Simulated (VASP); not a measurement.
GeSe: equation of state with PBE

The system is GeSe.

```xyz
2
Lattice="0.0000 2.8085 2.8085 2.8085 0.0000 2.8085 2.8085 2.8085 0.0000" Properties=species:S:1:pos:R:3 pbc="T T T"
Se    2.8085    2.8085    2.8085
Ge    0.0000    0.0000    0.0000
```

Measurements of this composition are mostly on another form, of space group No. 62.

```yaml
Program: VASP 6.6.1
Task: equation of state
Functional: PBE
Potentials_or_basis: VASP PAW PBE potentials, release 64 (Se, Ge_d)
Cutoff: 520 eV
k_mesh: 8 × 8 × 8
Occupations: fermi-dirac, width 0.05 eV
Spin: no spin polarisation
```

```json
{
 "Equilibrium volume": "22.73 Å³/atom",
 "Bulk modulus": "57 GPa",
 "Pressure derivative of the bulk modulus": "4.4"
}
```

Energy against volume, from the lowest point:
```csv
volume (Å³/atom),energy (meV/atom)
20.822,33.28
21.265,18.81
21.708,8.72
22.151,2.58
22.594,0.00
23.037,0.59
23.481,4.06
```

All runs of the series together: 2.6 min on 1 thread of Intel(R) Xeon(R) Platinum 8488C (Sapphire Rapids), on a shared host.
